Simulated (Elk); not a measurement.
## Band structure of Eu

```
CELL_PARAMETERS angstrom
-2.24380 2.24380 2.24380
2.24380 -2.24380 2.24380
2.24380 2.24380 -2.24380
ATOMIC_POSITIONS crystal
Eu 0.00000 0.00000 0.00000
```

Structure from Materials Project entry mp-20071 (possibly hypothetical), not relaxed further.

Semilocal functionals without a Hubbard term describe localised f shells poorly; where the shell is localised, the real material differs.

Runs of this kind can end on a higher state of the open shell or of the magnetic order, so this needn't be the ground state of the method.

Spin–orbit coupling is left out, though it moves levels of the heavy atoms by tenths of an eV or more.

The calculation used DFT, PBE, all-electron APW+lo, Dirac cores, scalar-relativistic bands in Elk 11.2.3 with local patches.

Settings: a Γ-centred 10×10×10 k mesh, Fermi–Dirac smearing of 0.0272 eV, R·Kmax = 8 on the mean sphere radius, lmax = 10, spin-polarised from start moments Eu up, ending with a cell moment of 7.51 μB; no run of a second program bears this one out, and levels, gaps and moments can depend on Elk's basis and start.

Points in fractions of the reciprocal vectors of this cell: Γ (0, 0, 0), H (0.5, -0.5, 0.5), N (0, 0, 0.5), P (0.25, 0.25, 0.25). The path joins them by straight lines in the order Γ–H–N–Γ–P–H–P–N; legs that retrace an earlier one aren't tabulated. Energies are in eV from the Fermi level.

Task: List the spin-down levels at H between -14 and 2 eV.

Result: -0.05 (×2).

Task: List the spin-up levels at P between -14 and 2 eV.

Result: -0.90, -0.85 (×3), -0.81 (×3), -0.05 (×3).

Task: List the spin-up levels at N between -14 and 2 eV.

Result: -1.73, -0.89, -0.88, -0.87, -0.81, -0.80 (×2), -0.77, 0.39, 0.54.

Task: What is the band gap?

Result: none: bands cross the Fermi level, a metal.

Time and hardware: the Elk run behind this took 2.5 min on one thread of Arm Neoverse N1. Launch command: `OMP_NUM_THREADS=1 elk`. The host was shared with other jobs.
